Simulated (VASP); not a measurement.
Here is a VASP 6.6.1 calculation.

File INCAR:

```
SYSTEM = SrTl
PREC     = Accurate       ! precision mode
ENCUT    = 520            ! plane-wave cutoff, eV
EDIFF    = 1E-6           ! SCF threshold, eV
ISMEAR   = 0              ! smearing method
SIGMA    = 0.15           ! smearing width, eV
LREAL    = .FALSE.        ! projectors in reciprocal space
LASPH    = .TRUE.         ! aspherical terms in the spheres
NELM     = 100            ! most SCF steps
ALGO     = Normal         ! electronic algorithm
ISIF     = 2              ! what is computed and relaxed
LWAVE    = .FALSE.        ! write WAVECAR
LCHARG   = .TRUE.         ! write CHGCAR
GGA      = PS             ! functional
LELF     = .TRUE.         ! ELF
LVHAR    = .TRUE.       
NBANDS   = 18             ! bands
```

The input KPOINTS:

```
regular mesh
0
G
  12 12 12
  0 0 0
```

The input POSCAR:

```
SrTl
1.0
    4.0320000000      0.0000000000      0.0000000000
    0.0000000000      4.0320000000      0.0000000000
    0.0000000000      0.0000000000      4.0320000000
Sr Tl
1 1
Direct
    0.0000000000      0.0000000000      0.0000000000
    0.5000000000      0.5000000000      0.5000000000
```

Potentials or basis: VASP PAW PBE potentials, release 64 (Sr_sv, Tl_d).

Command:

```console
$ cat potpaw_PBE.64/Sr_sv/POTCAR potpaw_PBE.64/Tl_d/POTCAR > POTCAR
$ mpirun -np 1 vasp_std > vasp.out
```

Problem. Predict the band gap on the k mesh.

Solution. None (metal or under the smearing width).

Problem. Estimate the pressure.

Solution. -0.3 GPa.

Caveat: the PAW data sets were made with another functional, which shifts forces and pressure a little. The run has no spin-orbit coupling, so splittings on Tl are missing.

Cost: the PBEsol single point behind this (2 atoms in its input) took 51 s of wall time on one MPI rank of Intel Xeon Platinum 8559C (Emerald Rapids). The host was shared with other jobs, which can slow a run.
